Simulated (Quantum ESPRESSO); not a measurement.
## MnPd under changes of volume

One of the cells (15.042 Å³/atom); the others are scaled copies at fixed shape and fractional positions:

```xyz
2
Lattice="3.1101 0.0000 0.0000 0.0000 3.1101 0.0000 0.0000 0.0000 3.1101" Properties=species:S:1:pos:R:3 pbc="T T T"
Pd    1.5551    1.5551    1.5551
Mn    0.0000    0.0000    0.0000
```

The cell comes from a database or a generator and needn't be the stable form of this composition.

| Quantity | Value |
| --- | --- |
| Program | Quantum ESPRESSO 7.5 |
| Functional | LDA |
| Potentials or basis | GBRV 1.5 LDA |
| Cutoff | 612 eV |
| Density cutoff | 4898 eV |
| k mesh | 9 × 9 × 9 |
| Occupations | fermi-dirac, width 0.05 eV |
| Spin | collinear spin, ferromagnetic start |
| Starting moments | [0.0, 4.0] μB |

```csv
volume (Å³/atom),energy over the lowest point (meV/atom),pressure (GPa),moment (μB per cell)
14.139,0.00,-3.4,4.30
14.440,8.81,-6.6,4.30
14.741,23.50,-9.5,4.30
15.042,43.30,-12.0,4.31
15.343,67.60,-14.2,4.33
15.644,?,?,?
15.944,126.70,-17.6,4.39
```

Problem. What does the run at 15.644 Å³/atom give?

Solution. Energy over the lowest point 95.60 meV/atom; pressure -16.0 GPa; moment 4.36 μB per cell.

Worked out: A Birch-Murnaghan fit of order 3 (a polynomial in V^(-2/3)) to the other rows has its minimum at 13.91 Å³/atom, just outside them, with B0 = V·E''(V) = 189 GPa and B' = 5.7. It gives 95.58 meV/atom at 15.644 Å³/atom, against the run's 95.60, and -dE/dV = -15.8 GPa, against -16.0. A parabola through the other rows of the moment, of slope 0.0997 μB per Å³/atom there, gives 4.36 μB, against the run's 4.36.

Energies are extrapolated to zero smearing.

Cost: 7 timed runs behind this (LDA single point; inputs of 2 atoms) took 8.3 to 9.5 s of wall time each (median 8.7 s), on 2 MPI ranks of Intel Xeon 6975P-C (Granite Rapids). Launch command: `OMP_NUM_THREADS=1 mpirun -n 2 pw.x -nk 2 -in pw.in > pw.out`. The hosts were shared, so the times are rough.
